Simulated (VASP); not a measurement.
Crystal: YHg.

```
Hg Y
1.0
     3.68000    0.00000    0.00000
     0.00000    3.68000    0.00000
     0.00000    0.00000    3.68000
Hg Y
1 1
Direct
  0.00000 0.00000 0.00000
  0.50000 0.50000 0.50000
```

```yaml
Program: VASP 6.6.1
Task: relaxation of cell and atoms
Functional: LDA
Potentials_or_basis: VASP PAW LDA potentials, release 64 (Hg, Y_sv)
Cutoff: 600 eV
k_mesh: 7 × 7 × 7
Occupations: fermi-dirac, width 0.05 eV
Spin: no spin polarisation
```

At the start: pressure -3.1 GPa; volume 24.92 Å³/atom.

**Question.** Where does the relaxation end?

**Answer.** Over 3 steps the energy falls by 10.4 meV/atom and the volume is 23.90 Å³/atom (-4.1 %); space group Pm-3m (No. 221, to 0.05 Å).

Step by step:
```
step  energy change (eV)  largest force (eV/Å)  pressure (GPa)  volume (Å³)
   1              0.0000                0.0000           -3.14        49.84
   2             -0.0100                0.0000            2.58        46.40
   3             -0.0209                0.0000           -0.01        47.79
```

Final structure:
```cif
data_structure
_symmetry_space_group_name_H-M 'P 1'
_symmetry_Int_Tables_number 1
_cell_length_a 3.6290
_cell_length_b 3.6290
_cell_length_c 3.6290
_cell_angle_alpha 90.000
_cell_angle_beta 90.000
_cell_angle_gamma 90.000
_cell_volume 47.79
loop_
_atom_site_label
_atom_site_type_symbol
_atom_site_fract_x
_atom_site_fract_y
_atom_site_fract_z
_atom_site_occupancy
Hg1 Hg 0.00000 0.00000 0.00000 1
Y1 Y 0.50000 0.50000 0.50000 1
```

Timing: the LDA cell relaxation behind this (2 atoms in its input) took 26 s of wall time on one MPI rank of AMD EPYC 9R45 (Zen 5). The command was `mpirun -np 1 vasp_std > vasp.out`. The host was shared with other jobs, which can slow a run.
